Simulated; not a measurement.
# MgSi: energy from the work of forces and stress

```xyz
4
Lattice="5.3304 -1.4828 0.0000 5.3304 1.4828 0.0000 -1.6527 0.0000 4.4806" Properties=species:S:1:pos:R:3 pbc="T T T"
Mg    8.3993    0.0000    3.0735
Mg    0.6088    0.0000    1.4071
Si    5.5650    0.0000    3.7710
Si    3.4431    0.0000    0.7096
```

The calculation used DFT PBE, scalar-relativistic, plane waves, PAW.

Plane waves to 420 eV, a k mesh through Γ of 14×14×10 on the computed 4-atom cell and Gaussian smearing (0.10 eV); no spin polarisation.

At the start the stress (GPa, compression positive, xx yy zz yz xz xy) is -0.37 2.01 -0.31 0.00 -0.39 0.00 and the forces (eV/Å) are Mg1 (-0.02, 0.00, 0.02); Mg2 (0.02, 0.00, -0.02); Si3 (-0.01, 0.00, 0.04); Si4 (0.01, 0.00, -0.04). Each variant moves atoms by u and then strains the cell by ε, so an atom ends at (r + u)(1 + ε); shears are tensor components, each standing twice in ε. The starting volume is 70.83 Å³.

Variant 1: strain (xx yy zz yz xz xy, %) 6.68 5.67 0.18 0.00 1.53 0.00, moves (Å) Mg1 (-0.010, 0.000, -0.004); Mg2 (0.010, 0.000, -0.034); Si3 (-0.003, 0.000, 0.046); Si4 (0.002, 0.000, -0.008). There the stress is -5.72 -4.74 -5.13 0.00 -0.25 0.00 GPa and the forces (eV/Å) are Mg1 (-0.06, 0.00, 0.02); Mg2 (-0.02, 0.00, 0.18); Si3 (0.20, 0.00, 0.02); Si4 (-0.11, 0.00, -0.21).

Variant 2: strain (xx yy zz yz xz xy, %) -4.38 -0.41 -2.44 0.00 -1.72 0.00, moves (Å) Mg1 (-0.113, 0.000, -0.064); Mg2 (0.113, 0.000, 0.064); Si3 (-0.019, 0.000, -0.053); Si4 (0.019, 0.000, 0.053). There the stress is 6.04 6.02 7.18 0.00 0.32 0.00 GPa and the forces (eV/Å) are Mg1 (0.59, 0.00, 0.59); Mg2 (-0.59, 0.00, -0.59); Si3 (-0.30, 0.00, 0.29); Si4 (0.30, 0.00, -0.29).

Variant 3: strain (xx yy zz yz xz xy, %) -9.48 -0.52 -0.45 0.00 -5.12 0.00, moves (Å) Mg1 (-0.036, -0.013, -0.006); Mg2 (0.036, -0.013, 0.006); Si3 (0.004, 0.013, -0.009); Si4 (-0.004, 0.013, 0.009). There the stress is 13.69 10.37 9.90 0.00 5.99 0.00 GPa and the forces (eV/Å) are Mg1 (0.24, 0.04, -0.17); Mg2 (-0.24, 0.04, 0.17); Si3 (-0.38, -0.04, -0.63); Si4 (0.38, -0.04, 0.63).

Variant 4: strain (xx yy zz yz xz xy, %) 1.74 3.42 3.06 0.00 0.00 0.00, moves (Å) Mg1 (-0.117, 0.000, -0.125); Mg2 (0.012, 0.000, 0.088); Si3 (0.058, 0.000, 0.171); Si4 (0.047, 0.000, -0.134). There the stress is -2.30 0.67 -4.71 0.00 0.66 0.00 GPa and the forces (eV/Å) are Mg1 (0.39, 0.00, 0.03); Mg2 (-0.22, 0.00, -0.10); Si3 (-0.32, 0.00, -0.42); Si4 (0.15, 0.00, 0.49).

**Question.** Estimate each change of free energy from forces and stresses by the trapezoid rule along the path (r + tu)(1 + tε), t from 0 to 1, and compare with the computed change.

**Answer.** The derivative of the energy along the path is −F·u(1 + tε) for the atoms and −V σ(1 + tε)⁻¹ : ε for the cell, with F, σ and V taken at t (σ positive in compression; 1 eV/Å³ = 160.2 GPa). Averaging t = 0 and t = 1 gives, in meV per atom:
```json
{"variant": "1", "work on atoms": "0.1", "work on cell": "34.9", "sum": "35.0", "computed": "40.8"}
{"variant": "2", "work on atoms": "27.0", "work on cell": "23.9", "sum": "50.9", "computed": "45.5"}
{"variant": "3", "work on atoms": "1.0", "work on cell": "109.4", "sum": "110.4", "computed": "93.4"}
{"variant": "4", "work on atoms": "25.5", "work on cell": "6.5", "sum": "32.0", "computed": "43.2"}
```

The rule is exact for a quadratic energy surface and overshoots a term ct³ by c/2, so the difference between the last two columns measures the net anharmonic part along the path (terms of opposite sign can cancel, and the finite basis adds a little): 12 to 26 % here. The largest difference belongs to a path far outside the harmonic range.

Timing: 5 timed runs behind this (PBE single point; inputs of 4 atoms) took 24 to 54 s of wall time each (median 43 s), on one thread (processor not recorded). The program was a development build.
